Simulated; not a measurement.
C: the change of force along direction with displacement

Results calculated with an electronic-structure code, not measured. One atom of a crystal moved along a line, all else fixed, by plane-wave density functional theory with PAW datasets, free energies less that of the undisturbed cell, pressure positive in compression; scalar-relativistic.

The cell before atoms are moved (space group P6_3/mmc, No. 194):
```
cell vectors (Å)
   2.4988     0.0000     0.0000
  -1.2494     2.1640     0.0000
   0.0000     0.0000     4.1608
atoms (fractions of the cell vectors)
C   0.33330  0.66670  0.06280
C   0.66670  0.33330  0.56280
C   0.33330  0.66670  0.43720
C   0.66670  0.33330  0.93720
```

Settings of every row: functional PBEsol; dispersion none; spin none; wave cutoff 420 eV; k mesh 12x12x6; occupations gaussian; smearing width 0.05 eV; k shift 0x0x0; start relaxed; moved atom 1; direction -0.81425, -0.47011, -0.34059 Cartesian unit vector.

Limits: semilocal functionals tend to give too small a gap.

| row | displacement (Å) | force along direction (eV/Å summed over the moved atoms) | energy change (eV a cell) | pressure (GPa) | gap on mesh (eV) |
| --- | --- | --- | --- | --- | --- |
| 1 | -0.2 | 5.18 | 0.6043 | 4.911 | 0.372 |
| 2 | -0.16 | 4.56 | 0.4088 | 3.305 | 0.971 |
| 3 | -0.12 | 3.73 | 0.2424 | 1.922 | 1.558 |
| 4 | -0.08 | ? | ? | ? | ? |
| 5 | -0.04 | 1.45 | 0.0298 | 0.176 | 2.622 |
| 6 | 0 | 0.00 | 0 | 0.007 | 3.054 |
| 7 | 0.08 | -3.57 | 0.1368 | 1.62 | 2.808 |
| 8 | 0.12 | -5.72 | 0.3218 | 3.652 | 2.623 |
| 9 | 0.16 | -8.13 | 0.5979 | 6.688 | 2.395 |
| 10 | 0.2 | -10.84 | 0.9764 | 10.889 | 2.123 |

Question: what force along direction should row 4 give?

Worked fit of force along direction. Take t = displacement, in Å. The shown rows have t = -0.2, -0.16, -0.12, -0.04, 0, 0.08, 0.12, 0.16, 0.2. Least squares give force along direction = 0.017 − 39.767 × t − 70.84 × t² eV/Å summed over the moved atoms; a straight line predicts inner rows, each left out in turn, worse (root mean square 0.94 against 0.05 eV/Å summed over the moved atoms). The rows lie off it by 0.04, -0.01, -0.04, -0.04, -0.02, 0.05, 0.06, 0.03, -0.07 (root mean square 0.044 eV/Å summed over the moved atoms). The withheld row has t = -0.08, so the fit gives 0.017 − 39.767 × (-0.08) − 70.84 × (-0.08)² = 2.74 eV/Å summed over the moved atoms.

The calculation gave 2.69 eV/Å summed over the moved atoms. The fit lies 0.05 eV/Å summed over the moved atoms (1.9 % of the value, 0.31 % of the column's range) above it; its largest miss of a shown row is 0.07 eV/Å summed over the moved atoms.

The other values of row 4: energy change 0.1134 eV a cell; pressure 0.848 GPa; gap on mesh 2.114 eV.
